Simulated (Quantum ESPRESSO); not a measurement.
# CuI (P6_3mc) in Quantum ESPRESSO: settings compared

One crystal, CuI, is run at these levels: PBEsol, r2SCAN; tasks: band structure.

Everything below comes from runs of Quantum ESPRESSO 7.5. Logs are shortened: lines on timing, memory, paths and dates and some standing lists are left out, and cuts for length are marked.

**1. Starting point**

Symmetry: P6_3mc, No. 186, hexagonal system. Conventional cell: a = 4.310 Å, b = 4.310 Å, c = 7.090 Å, α = 90.00°, β = 90.00°, γ = 120.00°. I (site symmetry 3m) has 4 Cu at 2.62 to 2.73 Å as nearest neighbours. Cu (site symmetry 3m) is surrounded by 4 I at 2.62 to 2.73 Å.

Measurements of this composition are mostly on another form, of space group No. 216.

**2. Band structure, PBEsol**

Input file pw.in:

```
&CONTROL
  calculation = 'scf'
  prefix = 'pwscf'
  outdir = './tmp'
  pseudo_dir = './pseudo'
  tprnfor = .true.
  tstress = .true.
  disk_io = 'low'
/
&SYSTEM
  ibrav = 0
  celldm(1) = 8
  nat = 4
  ntyp = 2
  ecutwfc = 56
  ecutrho = 448
  nbnd = 36
  occupations = 'smearing'
  smearing = 'fd'
  degauss = 0.00367493
/
&ELECTRONS
  conv_thr = 8d-10
  electron_maxstep = 120
  mixing_beta = 0.5
/
ATOMIC_SPECIES
I    126.9045 i_pbesol_v1.uspp.F.UPF
Cu    63.5460 cu_pbesol_v1.2.uspp.F.UPF
CELL_PARAMETERS alat
  1.0180899496421   0.0000000000000   0.0000000000000
 -0.5090449748211   0.8816917597251   0.0000000000000
  0.0000000000000   0.0000000000000   1.6747697779496
ATOMIC_POSITIONS crystal
I      0.6666666667    0.3333333333    0.8850000000
I      0.3333333333    0.6666666667    0.3850000000
Cu     0.6666666667    0.3333333333    0.5000000000
Cu     0.3333333333    0.6666666667    0.0000000000
K_POINTS automatic
7 7 4 0 0 0
```

Input file bands.in:

```
&CONTROL
  calculation = 'bands'
  prefix = 'pwscf'
  outdir = './tmp'
  pseudo_dir = './pseudo'
  disk_io = 'low'
  verbosity = 'high'
/
&SYSTEM
  ibrav = 0
  celldm(1) = 8
  nat = 4
  ntyp = 2
  ecutwfc = 56
  ecutrho = 448
  nbnd = 36
  occupations = 'smearing'
  smearing = 'fd'
  degauss = 0.00367493
/
&ELECTRONS
  conv_thr = 1d-08
  electron_maxstep = 120
  mixing_beta = 0.5
  diago_full_acc = .true.
  startingwfc = 'random'
/
ATOMIC_SPECIES
I    126.9045 i_pbesol_v1.uspp.F.UPF
Cu    63.5460 cu_pbesol_v1.2.uspp.F.UPF
CELL_PARAMETERS alat
  1.0180899496421   0.0000000000000   0.0000000000000
 -0.5090449748211   0.8816917597251   0.0000000000000
  0.0000000000000   0.0000000000000   1.6747697779496
ATOMIC_POSITIONS crystal
I      0.6666666667    0.3333333333    0.8850000000
I      0.3333333333    0.6666666667    0.3850000000
Cu     0.6666666667    0.3333333333    0.5000000000
Cu     0.3333333333    0.6666666667    0.0000000000
K_POINTS crystal
60
 0.0000000000  0.0000000000  0.0000000000 1
 0.0625000000  0.0000000000  0.0000000000 1
 0.1250000000  0.0000000000  0.0000000000 1
 0.1875000000  0.0000000000  0.0000000000 1
 0.2500000000  0.0000000000  0.0000000000 1
 0.3125000000  0.0000000000  0.0000000000 1
 0.3750000000  0.0000000000  0.0000000000 1
 0.4375000000  0.0000000000  0.0000000000 1
 0.5000000000  0.0000000000  0.0000000000 1
 0.4583333333  0.0833333333  0.0000000000 1
 0.4166666667  0.1666666667  0.0000000000 1
 0.3750000000  0.2500000000  0.0000000000 1
 0.3333333333  0.3333333333  0.0000000000 1
 0.2962962963  0.2962962963  0.0000000000 1
 0.2592592593  0.2592592593  0.0000000000 1
 0.2222222222  0.2222222222  0.0000000000 1
 0.1851851852  0.1851851852  0.0000000000 1
 0.1481481481  0.1481481481  0.0000000000 1
 0.1111111111  0.1111111111  0.0000000000 1
 0.0740740741  0.0740740741  0.0000000000 1
 0.0370370370  0.0370370370  0.0000000000 1
 0.0000000000  0.0000000000  0.0000000000 1
 0.0000000000  0.0000000000  0.1250000000 1
 0.0000000000  0.0000000000  0.2500000000 1
 0.0000000000  0.0000000000  0.3750000000 1
 0.0000000000  0.0000000000  0.5000000000 1
 0.0625000000  0.0000000000  0.5000000000 1
 0.1250000000  0.0000000000  0.5000000000 1
 0.1875000000  0.0000000000  0.5000000000 1
 0.2500000000  0.0000000000  0.5000000000 1
 0.3125000000  0.0000000000  0.5000000000 1
 0.3750000000  0.0000000000  0.5000000000 1
 0.4375000000  0.0000000000  0.5000000000 1
 0.5000000000  0.0000000000  0.5000000000 1
 0.4666666667  0.0666666667  0.5000000000 1
 0.4333333333  0.1333333333  0.5000000000 1
 0.4000000000  0.2000000000  0.5000000000 1
 0.3666666667  0.2666666667  0.5000000000 1
 0.3333333333  0.3333333333  0.5000000000 1
 0.3030303030  0.3030303030  0.5000000000 1
 0.2727272727  0.2727272727  0.5000000000 1
 0.2424242424  0.2424242424  0.5000000000 1
 0.2121212121  0.2121212121  0.5000000000 1
 0.1818181818  0.1818181818  0.5000000000 1
 0.1515151515  0.1515151515  0.5000000000 1
 0.1212121212  0.1212121212  0.5000000000 1
 0.0909090909  0.0909090909  0.5000000000 1
 0.0606060606  0.0606060606  0.5000000000 1
 0.0303030303  0.0303030303  0.5000000000 1
 0.0000000000  0.0000000000  0.5000000000 1
 0.5000000000  0.0000000000  0.5000000000 1
 0.5000000000  0.0000000000  0.3750000000 1
 0.5000000000  0.0000000000  0.2500000000 1
 0.5000000000  0.0000000000  0.1250000000 1
 0.5000000000  0.0000000000  0.0000000000 1
 0.3333333333  0.3333333333  0.0000000000 1
 0.3333333333  0.3333333333  0.1250000000 1
 0.3333333333  0.3333333333  0.2500000000 1
 0.3333333333  0.3333333333  0.3750000000 1
 0.3333333333  0.3333333333  0.5000000000 1
```

Potentials or basis: GBRV 1.5 PBEsol.

The run is started by

```bash
$ OMP_NUM_THREADS=1 mpirun -n 2 pw.x -nk 2 -in pw.in > pw.out
$ OMP_NUM_THREADS=1 mpirun -n 2 pw.x -nk 2 -in bands.in > bands.out
```

pw.out:

```text
This program is part of the open-source Quantum ESPRESSO suite
     for quantum simulation of materials; please cite
[... 13 lines left out ...]
     --------------------
     sticks:   dense  smooth     PW     G-vecs:    dense   smooth      PW
     Sum        2053    1027    295               123343    43713    6665

     Using Slab Decomposition

     bravais-lattice index     =            0
     lattice parameter (alat)  =       8.0000  a.u.
     unit-cell volume          =     769.7116 (a.u.)^3
     number of atoms/cell      =            4
     number of atomic types    =            2
     number of electrons       =        52.00
     number of Kohn-Sham states=           36
     kinetic-energy cutoff     =      56.0000  Ry
     charge density cutoff     =     448.0000  Ry
     scf convergence threshold =      8.0E-10
     mixing beta               =       0.5000
     number of iterations used =            8  plain     mixing
     Exchange-correlation= SLA  PW   PSX  PSC
                           (   1   4  10   8   0   0   0)

     celldm(1)=   8.000000  celldm(2)=   0.000000  celldm(3)=   0.000000
     celldm(4)=   0.000000  celldm(5)=   0.000000  celldm(6)=   0.000000

     crystal axes: (cart. coord. in units of alat)
               a(1) = (   1.018090   0.000000   0.000000 )
               a(2) = (  -0.509045   0.881692   0.000000 )
               a(3) = (   0.000000   0.000000   1.674770 )

     reciprocal axes: (cart. coord. in units 2 pi/alat)
               b(1) = (  0.982231  0.567092 -0.000000 )
               b(2) = (  0.000000  1.134183  0.000000 )
               b(3) = (  0.000000 -0.000000  0.597097 )

     PseudoPot. # 1 for I  read from file:
     i_pbesol_v1.uspp.F.UPF
     Pseudo is Ultrasoft + core correction, Zval =  7.0
     Generated by new atomic code, or converted to UPF format
     Using radial grid of  893 points,  6 beta functions with:
                l(1) =   0
                l(2) =   0
                l(3) =   1
                l(4) =   1
                l(5) =   2
                l(6) =   2
     Q(r) pseudized with  8 coefficients,  rinner =    1.500   1.500   1.500
                                                       1.500   1.500

     PseudoPot. # 2 for Cu read from file:
     cu_pbesol_v1.2.uspp.F.UPF
     Pseudo is Ultrasoft + core correction, Zval = 19.0
     Generated by new atomic code, or converted to UPF format
     Using radial grid of  867 points,  6 beta functions with:
                l(1) =   0
                l(2) =   0
                l(3) =   1
                l(4) =   1
                l(5) =   2
                l(6) =   2
     Q(r) pseudized with  8 coefficients,  rinner =    1.150   1.150   1.150
                                                       1.150   1.150

     atomic species   valence    mass     pseudopotential
     I                 7.00   126.90450     I ( 1.00)
     Cu               19.00    63.54600     Cu( 1.00)

     12 Sym. Ops. (no inversion) found ( 6 have fractional translation)

   Cartesian axes

     site n.     atom                  positions (alat units)
         1        I      tau(   1) = (   0.5090450   0.2938973   1.4821713  )
         2        I      tau(   2) = (  -0.0000000   0.5877945   0.6447864  )
         3        Cu     tau(   3) = (   0.5090450   0.2938973   0.8373849  )
         4        Cu     tau(   4) = (  -0.0000000   0.5877945   0.0000000  )

     number of k points=    24  Fermi-Dirac smearing, width (Ry)=  0.0037
                       cart. coord. in units 2pi/alat
        k(    1) = (   0.0000000   0.0000000   0.0000000), wk =   0.0102041
        k(    2) = (   0.0000000   0.0000000   0.1492742), wk =   0.0204082
        k(    3) = (   0.0000000   0.0000000  -0.2985485), wk =   0.0102041
        k(    4) = (   0.0000000   0.1620262   0.0000000), wk =   0.0612245
        k(    5) = (   0.0000000   0.1620262   0.1492742), wk =   0.1224490
        k(    6) = (   0.0000000   0.1620262  -0.2985485), wk =   0.0612245
[... 16 lines left out ...]
        k(   23) = (   0.2806376   0.4860785   0.1492742), wk =   0.1224490
        k(   24) = (   0.2806376   0.4860785  -0.2985485), wk =   0.0612245

     Dense  grid:   123343 G-vectors     FFT dimensions: (  60,  60,  96)

     Smooth grid:    43713 G-vectors     FFT dimensions: (  40,  40,  64)

     Initial potential from superposition of free atoms

     starting charge      49.9998, renormalised to      52.0000
     Starting wfcs are   34 randomized atomic wfcs +    2 random wfcs

     Self-consistent Calculation

     iteration #  1     ecut=    56.00 Ry     beta= 0.50
     Davidson diagonalization with overlap
     ethr =  1.00E-02,  avg # of iterations =  7.3

     total energy              =    -935.77577444 Ry
     estimated scf accuracy    <       2.86052603 Ry

     iteration #  2     ecut=    56.00 Ry     beta= 0.50
     Davidson diagonalization with overlap
     ethr =  5.50E-03,  avg # of iterations =  3.6

     total energy              =    -936.82095222 Ry
     estimated scf accuracy    <       4.87933650 Ry

     iteration #  3     ecut=    56.00 Ry     beta= 0.50
     Davidson diagonalization with overlap
     ethr =  5.50E-03,  avg # of iterations =  2.0

     total energy              =    -937.18345809 Ry
     estimated scf accuracy    <       0.39109662 Ry

     iteration #  4     ecut=    56.00 Ry     beta= 0.50
     Davidson diagonalization with overlap
     ethr =  7.52E-04,  avg # of iterations =  4.5

     total energy              =    -937.27628982 Ry
     estimated scf accuracy    <       0.08807879 Ry

     iteration #  5     ecut=    56.00 Ry     beta= 0.50
     Davidson diagonalization with overlap
     ethr =  1.69E-04,  avg # of iterations =  3.8
[... 64 lines left out ...]
     total energy              =    -937.30777610 Ry
     estimated scf accuracy    <       0.00000008 Ry

     iteration # 15     ecut=    56.00 Ry     beta= 0.50
     Davidson diagonalization with overlap
     ethr =  1.56E-10,  avg # of iterations =  3.9

     total energy              =    -937.30777610 Ry
     estimated scf accuracy    <       0.00000007 Ry

     iteration # 16     ecut=    56.00 Ry     beta= 0.50
     Davidson diagonalization with overlap
     ethr =  1.27E-10,  avg # of iterations =  2.2

     total energy              =    -937.30777610 Ry
     estimated scf accuracy    <          5.0E-09 Ry

     iteration # 17     ecut=    56.00 Ry     beta= 0.50
     Davidson diagonalization with overlap
     ethr =  9.59E-12,  avg # of iterations =  4.7

     End of self-consistent calculation

          k = 0.0000 0.0000 0.0000 (  5431 PWs)   bands (ev):

  -104.9789-104.9789 -62.5686 -62.5686 -62.5686 -62.5686 -62.5516 -62.5515
    -7.8554  -7.3494   0.6983   2.4413   2.4413   2.4912   2.4912   2.6672
     4.2569   4.2569   4.3645   4.3645   4.4188   5.5046   5.5046   5.9448
     6.1086   6.1086   7.0912   7.9106  10.9141  10.9141  11.0633  11.9881
    11.9881  13.6541  14.0743  14.1651

          k = 0.0000 0.0000 0.1493 (  5456 PWs)   bands (ev):

  -104.9789-104.9789 -62.5686 -62.5686 -62.5686 -62.5686 -62.5516 -62.5515
    -7.7882  -7.4314   0.9559   2.3392   2.4464   2.4464   2.4816   2.4816
     4.2770   4.2770   4.3538   4.3538   4.5405   5.4134   5.5823   5.5823
     6.0090   6.0090   7.8338   8.0167  10.7606  10.9964  10.9964  11.7258
    11.7258  12.7566  14.1851  14.6289

          k = 0.0000 0.0000-0.2985 (  5468 PWs)   bands (ev):

  -104.9789-104.9789 -62.5686 -62.5686 -62.5686 -62.5686 -62.5515 -62.5515
    -7.6171  -7.6171   1.6120   1.6120   2.4618   2.4618   2.4618   2.4618
     4.3200   4.3200   4.3200   4.3200   4.8776   4.8776   5.7849   5.7849
     5.7849   5.7849   8.2255   8.2255  11.2827  11.2827  11.2827  11.2827
    11.2875  11.2875  14.7391  14.7391

          k = 0.0000 0.1620 0.0000 (  5457 PWs)   bands (ev):

  -104.9789-104.9789 -62.5686 -62.5686 -62.5686 -62.5686 -62.5516 -62.5515
    -7.7741  -7.3037   0.8211   2.1136   2.2020   2.4124   2.5140   2.6752
     4.2212   4.2495   4.3350   4.3706   4.4427   5.0673   5.3099   5.5077
     5.8345   5.9597   7.9193   8.6133  10.4698  11.2477  11.2690  11.8478
    12.5291  12.7790  13.4150  13.8787
[... 139 lines left out ...]
  -104.9789-104.9789 -62.5687 -62.5687 -62.5686 -62.5686 -62.5515 -62.5515
    -7.2592  -7.1565   1.0832   1.1115   1.6809   1.9896   2.1278   2.3902
     4.1501   4.2201   4.2421   4.2462   4.4519   4.5219   4.6183   4.6997
     4.9459   5.0325   9.6337  10.0298  10.3467  11.8982  12.0384  12.4798
    13.0716  13.8897  14.3012  14.8432

          k = 0.2806 0.4861 0.1493 (  5448 PWs)   bands (ev):

  -104.9789-104.9789 -62.5687 -62.5687 -62.5686 -62.5686 -62.5515 -62.5515
    -7.2428  -7.1700   0.8998   0.9596   1.6912   1.9771   2.3662   2.5719
     4.1732   4.2359   4.2873   4.2928   4.4744   4.4891   4.6046   4.7391
     4.9142   5.0946   9.5141   9.8110  10.2745  11.4500  11.6044  12.3720
    13.2776  13.6764  14.6325  15.0872

          k = 0.2806 0.4861-0.2985 (  5436 PWs)   bands (ev):

  -104.9789-104.9789 -62.5687 -62.5687 -62.5686 -62.5686 -62.5515 -62.5515
    -7.2050  -7.2050   0.7984   0.7984   1.8219   1.8219   2.6477   2.6477
     4.2092   4.2092   4.3669   4.3669   4.4691   4.4691   4.6518   4.6518
     5.0681   5.0681   9.2496   9.2496  11.1022  11.1022  11.6628  11.6628
    13.0950  13.0950  15.0257  15.0257

     the Fermi energy is     6.6273 ev

!    total energy              =    -937.30777610 Ry
     estimated scf accuracy    <          6.0E-12 Ry
     smearing contrib. (-TS)   =      -0.00000008 Ry
     internal energy E=F+TS    =    -937.30777602 Ry

     The total energy is F=E-TS. E is the sum of the following terms:
     one-electron contribution =    -840.09838255 Ry
     hartree contribution      =     437.49915223 Ry
     xc contribution           =    -172.64647169 Ry
     ewald contribution        =    -362.06207401 Ry

     convergence has been achieved in  17 iterations

     Forces acting on atoms (cartesian axes, Ry/au):

     atom    1 type  1   force =     0.00000000   -0.00000000   -0.00498756
     atom    2 type  1   force =     0.00000000    0.00000000   -0.00498756
     atom    3 type  2   force =     0.00000000   -0.00000000    0.00498756
     atom    4 type  2   force =     0.00000000    0.00000000    0.00498756

     Total force =     0.009975     Total SCF correction =     0.000001

     Computing stress (Cartesian axis) and pressure

          total   stress  (Ry/bohr**3)                   (kbar)     P=      -32.80
  -0.00020736  -0.00000000   0.00000000          -30.50       -0.00        0.00
  -0.00000000  -0.00020736   0.00000000           -0.00      -30.50        0.00
  -0.00000000  -0.00000000  -0.00025411           -0.00       -0.00      -37.38

=------------------------------------------------------------------------------=
   JOB DONE.
=------------------------------------------------------------------------------=
```

Wall time 3.3 min (2 MPI ranks of AMD EPYC 7R43 (Zen 3), shared host); peak memory 0.66 GiB.

What came out:

```
Free energy             : -12752.7220 eV
Pressure                : -3.3 GPa
Largest force           : 0.128 eV/Å
Band gap on the k mesh  : 0.98 eV, direct
Band gap along the path : 0.98 eV, direct
```

Forces in eV/Å, atoms in the order of the input:
```
I    0.000  0.000 -0.128
I    0.000  0.000 -0.128
Cu   0.000  0.000  0.128
Cu   0.000  0.000  0.128
```

Levels at the corners of the path, in eV from the valence-band top:
```tsv
point	band 22	band 23	band 24	band 25	band 26	band 27	band 28	band 29	band 30	band 31
Γ	-0.60	-0.60	-0.16	0.00	0.00	0.98	1.80	4.81	4.81	4.95
M	-1.71	-1.52	-1.44	-0.93	-0.77	2.56	2.78	3.99	5.54	5.64
K	-1.53	-1.53	-1.29	-1.24	-1.24	3.42	4.22	4.22	6.27	6.27
Γ	-0.60	-0.60	-0.16	0.00	0.00	0.98	1.80	4.81	4.81	4.95
A	-1.23	-0.32	-0.32	-0.32	-0.32	2.12	2.12	5.17	5.17	5.17
L	-1.74	-1.13	-1.13	-1.11	-1.11	2.46	2.46	3.82	3.82	7.07
H	-1.61	-1.51	-1.51	-1.04	-1.04	3.15	3.15	5.04	5.04	5.61
A	-1.23	-0.32	-0.32	-0.32	-0.32	2.12	2.12	5.17	5.17	5.17
L	-1.74	-1.13	-1.13	-1.11	-1.11	2.46	2.46	3.82	3.82	7.07
M	-1.71	-1.52	-1.44	-0.93	-0.77	2.56	2.78	3.99	5.54	5.64
K	-1.53	-1.53	-1.29	-1.24	-1.24	3.42	4.22	4.22	6.27	6.27
H	-1.61	-1.51	-1.51	-1.04	-1.04	3.15	3.15	5.04	5.04	5.61
```

Caveat: some levels on the path didn't converge; spin-orbit coupling is left out, which moves the levels of the heavy elements. As with any semilocal functional, this PBEsol gap is likely too small.

**3. Band structure, r2SCAN**

Changes to pw.in since step 2:

```diff
@@ -14,5 +14,5 @@
   ntyp = 2
-  ecutwfc = 56
-  ecutrho = 448
-  nbnd = 36
+  ecutwfc = 88
+  nbnd = 48
+  input_dft = 'r2scan'
   occupations = 'smearing'
@@ -20,5 +20,6 @@
   degauss = 0.00367493
+  nosym = .true.
 /
 &ELECTRONS
-  conv_thr = 8d-10
+  conv_thr = 1d-08
   electron_maxstep = 120
@@ -27,4 +28,4 @@
 ATOMIC_SPECIES
-I    126.9045 i_pbesol_v1.uspp.F.UPF
-Cu    63.5460 cu_pbesol_v1.2.uspp.F.UPF
+I    126.9045 I_ONCV_PBE-1.2.upf
+Cu    63.5460 Cu_ONCV_PBE-1.2.upf
 CELL_PARAMETERS alat
@@ -39,2 +40,2 @@
 K_POINTS automatic
-7 7 4 0 0 0
+6 6 3 0 0 0
```

Changes to bands.in since step 2:

```diff
@@ -13,5 +13,5 @@
   ntyp = 2
-  ecutwfc = 56
-  ecutrho = 448
-  nbnd = 36
+  ecutwfc = 88
+  nbnd = 48
+  input_dft = 'r2scan'
   occupations = 'smearing'
@@ -19,2 +19,3 @@
   degauss = 0.00367493
+  nosym = .true.
 /
@@ -28,4 +29,4 @@
 ATOMIC_SPECIES
-I    126.9045 i_pbesol_v1.uspp.F.UPF
-Cu    63.5460 cu_pbesol_v1.2.uspp.F.UPF
+I    126.9045 I_ONCV_PBE-1.2.upf
+Cu    63.5460 Cu_ONCV_PBE-1.2.upf
 CELL_PARAMETERS alat
```

Potentials or basis: SG15 PBE 1.2.

The run is started by

```bash
$ OMP_NUM_THREADS=1 mpirun -n 2 pw.x -nk 2 -in pw.in > pw.out
$ OMP_NUM_THREADS=1 mpirun -n 2 pw.x -nk 2 -in bands.in > bands.out
```

It took 21 min on 2 MPI ranks of AMD EPYC 7R43 (Zen 3), shared host; peak memory 0.76 GiB.

Results (log left out):

* Free energy: -15326.6792 eV
* Pressure: -1.0 GPa
* Largest force: 0.219 eV/Å
* Band gap on the k mesh: 1.61 eV, direct
* Band gap along the path: 1.61 eV, direct

Forces on the atoms (eV/Å):
```
I    0.000  0.000 -0.072
I    0.000  0.000 -0.219
Cu   0.000  0.000  0.149
Cu   0.000  0.000  0.142
```

Stress tensor (GPa, compression positive):
```
-0.70  0.00  0.00
 0.00 -0.70  0.00
 0.00  0.00 -1.68
```

Levels at the corners of the path, in eV from the valence-band top:
```
point  band 32  band 33  band 34  band 35  band 36  band 37  band 38  band 39  band 40  band 41
    Γ    -0.56    -0.56    -0.16     0.00     0.00     1.61     2.51     5.67     5.67     5.84
    M    -1.62    -1.44    -1.36    -0.86    -0.72     3.21     3.45     4.53     6.32     6.33
    K    -1.45    -1.45    -1.19    -1.16    -1.16     3.98     4.89     4.89     6.91     6.97
    Γ    -0.56    -0.56    -0.16     0.00     0.00     1.61     2.51     5.67     5.67     5.84
    A    -1.13    -0.30    -0.30    -0.30    -0.30     2.79     2.79     5.83     5.83     6.01
    L    -1.64    -1.06    -1.06    -1.04    -1.04     3.10     3.10     4.54     4.54     7.91
    H    -1.52    -1.42    -1.42    -0.99    -0.99     3.87     3.87     5.60     5.60     6.33
    A    -1.13    -0.30    -0.30    -0.30    -0.30     2.79     2.79     5.83     5.83     6.01
    L    -1.64    -1.06    -1.06    -1.04    -1.04     3.10     3.10     4.54     4.54     7.91
    M    -1.62    -1.44    -1.36    -0.86    -0.72     3.21     3.45     4.53     6.32     6.33
    K    -1.45    -1.45    -1.19    -1.16    -1.16     3.98     4.89     4.89     6.91     6.97
    H    -1.52    -1.42    -1.42    -0.99    -0.99     3.87     3.87     5.60     5.60     6.33
```

Caveat: the potentials were made for another functional, which shifts forces and pressure; spin-orbit coupling is left out, which moves the levels of the heavy elements.
